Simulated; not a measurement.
# CdTe (F-43m): a series of runs, part 2 of 2

## (8) Single point, RPBE+D3(BJ), 32.92 Å³/atom

input.yaml reads:

```yaml
crystal:
  lattice:
    - [0.0, 3.205, 3.205]
    - [3.205, 0.0, 3.205]
    - [3.205, 3.205, 0.0]
  atoms:
    - { symbol: Te, position: [0.75, 0.75, 0.75] }
    - { symbol: Cd, position: [0.0, 0.0, 0.0] }
hamiltonian:
  xc: rpbe
  pseudopotentials: { kind: paw }
  dispersion: d3bj
kpoints:
  mp_grid: { grid: [7, 7, 7] }
scf:
  occupations: { method: fermi_dirac, width: 0.05 }
output:
  forces: true
  stress: true
  eigenvalues: true
```

Run with:

```sh
$ dft run input.yaml --threads 2 --pin off --max-ram 5120MiB --backend cpu --events-out ev --progress --plain --runs-dir out
```

It took 1.7 s on 2 threads of Intel Xeon Platinum 8259CL at 2.50GHz (Skylake/Cascade Lake), shared host; peak memory 0.4 GiB.

Results (log left out):

```yaml
Free_energy: -15255.4597 eV
Pressure: -3.0 GPa
Band_gap_on_the_k_mesh: 1.03 eV, direct
```

Caveat: odd divisions of the mesh miss points on the zone boundary, where band edges often lie, so the gap on the mesh can be too wide; spin-orbit coupling is left out, which moves the levels of the heavy elements; the PAW data sets come from PBE, with cores solved anew for the run's functional, which leaves a small shift of forces and pressure.

## (9) Single point, RPBE+D3(BJ), 33.58 Å³/atom (volume scaled by 1.02)

input.yaml: that of step 8 with these lines changed.

```diff
@@ -2,5 +2,5 @@
   lattice:
-    - [0.0, 3.205, 3.205]
-    - [3.205, 0.0, 3.205]
-    - [3.205, 3.205, 0.0]
+    - [0.0, 3.2262257841, 3.2262257841]
+    - [3.2262257841, 0.0, 3.2262257841]
+    - [3.2262257841, 3.2262257841, 0.0]
   atoms:
```

Potentials or basis: built-in PAW.

Run with:

```sh
$ dft run input.yaml --threads 2 --pin off --max-ram 5120MiB --backend cpu --events-out ev --progress --plain --runs-dir out
```

Wall time 1.9 s (2 threads of Intel Xeon Platinum 8259CL at 2.50GHz (Skylake/Cascade Lake), shared host); peak memory 0.41 GiB.

Results (log left out):

```
Free energy            : -15255.4322 eV
Pressure               : -3.7 GPa
Band gap on the k mesh : 0.96 eV, direct
```

Caveat: odd divisions of the mesh miss points on the zone boundary, where band edges often lie, so the gap on the mesh can be too wide; spin-orbit coupling is left out, which moves the levels of the heavy elements; the PAW data sets come from PBE, with cores solved anew for the run's functional, which leaves a small shift of forces and pressure.

## (10) Single point, RPBE+D3(BJ), 34.24 Å³/atom (volume scaled by 1.04)

input.yaml: that of step 9 with these lines changed.

```diff
@@ -2,5 +2,5 @@
   lattice:
-    - [0.0, 3.2262257841, 3.2262257841]
-    - [3.2262257841, 0.0, 3.2262257841]
-    - [3.2262257841, 3.2262257841, 0.0]
+    - [0.0, 3.2471758892, 3.2471758892]
+    - [3.2471758892, 0.0, 3.2471758892]
+    - [3.2471758892, 3.2471758892, 0.0]
   atoms:
@@ -20 +20,5 @@
   eigenvalues: true
+  write_density: true
+  write_potential: true
+  elf: true
+  volumetric_format: npy
```

Run with:

```sh
$ dft run input.yaml --threads 2 --pin off --max-ram 5120MiB --backend cpu --events-out ev --progress --plain --runs-dir out
```

Run time: 2.5 s. Hardware: 2 threads of Intel Xeon Platinum 8259CL at 2.50GHz (Skylake/Cascade Lake), shared host; peak memory 0.43 GiB.

It converged, with:

- Free energy: -15255.3986 eV
- Pressure: -4.4 GPa
- Band gap on the k mesh: 0.91 eV, direct

Caveat: odd divisions of the mesh miss points on the zone boundary, where band edges often lie, so the gap on the mesh can be too wide; spin-orbit coupling is left out, which moves the levels of the heavy elements; the PAW data sets come from PBE, with cores solved anew for the run's functional, which leaves a small shift of forces and pressure.

## (11) Single point, RPBE+D3(BJ), 34.90 Å³/atom (volume scaled by 1.06)

input.yaml reads:

```yaml
crystal:
  lattice:
    - [0.0, 3.2678590959, 3.2678590959]
    - [3.2678590959, 0.0, 3.2678590959]
    - [3.2678590959, 3.2678590959, 0.0]
  atoms:
    - { symbol: Te, position: [0.75, 0.75, 0.75] }
    - { symbol: Cd, position: [0.0, 0.0, 0.0] }
hamiltonian:
  xc: rpbe
  pseudopotentials: { kind: paw }
  dispersion: d3bj
kpoints:
  mp_grid: { grid: [7, 7, 7] }
scf:
  occupations: { method: fermi_dirac, width: 0.05 }
output:
  forces: true
  stress: true
  eigenvalues: true
```

Run with:

```sh
$ dft run input.yaml --threads 2 --pin off --max-ram 5120MiB --backend cpu --events-out ev --progress --plain --runs-dir out
```

It took 2 s on 2 threads of Intel Xeon Platinum 8259CL at 2.50GHz (Skylake/Cascade Lake), shared host; peak memory 0.41 GiB.

It converged, with:

```
Free energy            : -15255.3597 eV
Pressure               : -5.0 GPa
Band gap on the k mesh : 0.85 eV, direct
```

Caveat: odd divisions of the mesh miss points on the zone boundary, where band edges often lie, so the gap on the mesh can be too wide; spin-orbit coupling is left out, which moves the levels of the heavy elements; the PAW data sets come from PBE, with cores solved anew for the run's functional, which leaves a small shift of forces and pressure.

## (12) Equation of state, RPBE+D3(BJ)

Potentials or basis: built-in PAW.

No new run: the results of the series are fitted here.

What came out:

* Equilibrium volume: 30.96 Å³/atom (rough: see the caveat)
* Bulk modulus: 55 GPa (rough)

Energy against volume, from the lowest point:
| volume (Å³/atom) | energy (meV/atom) |
| --- | --- |
| 30.947 | 0.00 |
| 31.605 | 2.26 |
| 32.263 | 8.82 |
| 32.922 | 19.20 |
| 33.580 | 32.97 |
| 34.239 | 49.78 |
| 34.897 | 69.23 |

Caveat: the potentials were made for another functional, which shifts forces and pressure; the minimum lies near or beyond the end of the volumes run. The run has no spin-orbit coupling, so splittings on Te are missing.

## (13) Summary

| task | level | spin | k mesh | smearing | points for each segment of the path | atoms under strain | gap on the mesh (eV) | pressure (GPa) |
| --- | --- | --- | --- | --- | --- | --- | --- | --- |
| band structure | LDA | off | 7 × 7 × 7 | fermi-dirac 0.05 eV | 14 | - | 0.61 | 0.0 |
| elastic constants | PBE | off | 6 × 6 × 6 | fixed | - | clamped | 0.87 | 4.3 |
| band structure | PBEsol | SOC, no magnetisation | 7 × 7 × 7 | fermi-dirac 0.05 eV | 14 | - | 0.48 | 1.7 |
| equation of state | RPBE+D3(BJ) | off | 7 × 7 × 7 | fermi-dirac 0.05 eV | - | - | - | - |

Alike in all rows: potentials or basis built-in PAW; cell as given; cutoff (eV) 420.

The pressure there spans 0.0 GPa (LDA) to 4.3 GPa (PBE); a positive pressure means that this level wants a larger cell, a negative one a smaller.

Caveats: spin-orbit coupling is left out, which moves the levels of the heavy elements (some runs); the PAW data sets come from PBE, with cores solved anew for the run's functional, which leaves a small shift of forces and pressure (some runs); the cell is more than 3 GPa from zero pressure, which shifts response properties (some runs); the potentials were made for another functional, which shifts forces and pressure (some runs); the minimum lies near or beyond the end of the volumes run (some runs).

Total energies depend on the potentials used, so only differences within one code and one set of settings carry meaning.

## (14) How close it comes

Step 2. A measured gap of CdTe is 1.607 eV (0 K; a printed reference work, data compilation); the calculated 0.61 eV misses it by -1.00 eV. Spin-orbit coupling on Cd, Te is left out. The value is that of LDA, without temperature or zero-point motion. Semilocal functionals fall short of measured gaps as a rule.

Step 3. A measured gap of CdTe is 1.607 eV (0 K; a printed reference work, data compilation); the calculated 0.87 eV misses it by -0.74 eV. Spin-orbit coupling on Cd, Te is left out. The value is that of PBE, without temperature or zero-point motion. Semilocal functionals fall short of measured gaps as a rule.

Step 4. Measured gap of CdTe: 1.607 eV (0 K; a printed reference work, data compilation). This calculation gives 0.48 eV (-1.12 eV). So large a miss can be the level of theory's own, or it may mean another phase, state or a wrong row. The value is that of PBEsol, without temperature or zero-point motion. Semilocal functionals fall short of measured gaps as a rule.
